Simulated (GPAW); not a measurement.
Runs of GPAW 26.7.0 on AlAs. Symmetry: F-43m, No. 216, cubic system. The conventional cell has a = 5.661 Å, b = 5.661 Å, c = 5.661 Å, α = 90.00°, β = 90.00°, γ = 90.00°. As (site symmetry -43m) has 4 Al at 2.45 Å as nearest neighbours. Al (site symmetry -43m) has 4 As at 2.45 Å as nearest neighbours. 

```tsv
task	level	potentials or basis	spin	k mesh	cutoff (eV)	eigensolver	maxiter	band path	band points	spin axis theta (degrees)	mesh quality	gap on the mesh (eV)	pressure (GPa)
band structure	BLYP	PAW data sets generated in the run's folder for this functional, pw	SOC, no magnetisation	8 × 8 × 8	600	davidson	150	GXWKGLUWLK,UX	60	0	not flagged	1.59	(b)
band structure	LDA	JTH PAW 2.0, LDA, pw	off	8 × 8 × 8	600	-	150	GXWKGLUWLK,UX	100	-	not flagged	1.35	-1.4
single point	PBEsol0	GPAW PAW data sets (gpaw-data 1.2.1), pw	off	4 × 4 × 4	450	-	60	-	-	-	coarse	(a)	-
band structure	BEEF-vdW	GPAW PAW data sets (gpaw-data 1.2.1), pw	SOC, no magnetisation	8 × 8 × 8	600	-	150	GXWKGLUWLK,UX	80	54.7	not flagged	1.51	-
band structure	RPBE	the program's PAW data sets (release 1.2.1) made for this functional, pw	SOC, no magnetisation	8 × 8 × 8	600	-	150	GXWKGLUWLK,UX	80	54.7	not flagged	1.41	4.5
```

Alike in all rows: cell as given; smearing fermi-dirac 0.05 eV.

Problem. Estimate the missing entries.

Solution. (a) 2.68; (b) 5.1.

Caveats: some runs use coarse meshes; spin-orbit coupling was added after a scalar SCF, so levels and gaps hold it while energy, forces, pressure and moments don't (some runs); this program's spin-orbit splittings come out too wide for heavy elements (some runs); the PAW data sets were made with another functional, which shifts forces and pressure a little (some runs); the program truncates these outside data sets (some runs); exact exchange converges slowly with the k mesh, and this mesh is small (some runs).

A k mesh can miss the band edges, and rows without SOC leave out spin-orbit coupling on As.

The runs don't all hold the same shells in valence.

Runs at the PBE level aren't shown here.

Wall times with 2 atoms in the input: BLYP band structure, 27 s; RPBE band structure, 32 s; BEEF-vdW band structure, 34 s; LDA band structure, 52 s; PBEsol0 single point, 9.1 min. They ran on one thread of Arm Neoverse V1. This isn't a like-for-like benchmark. The hosts were shared with other jobs, which can slow a run.
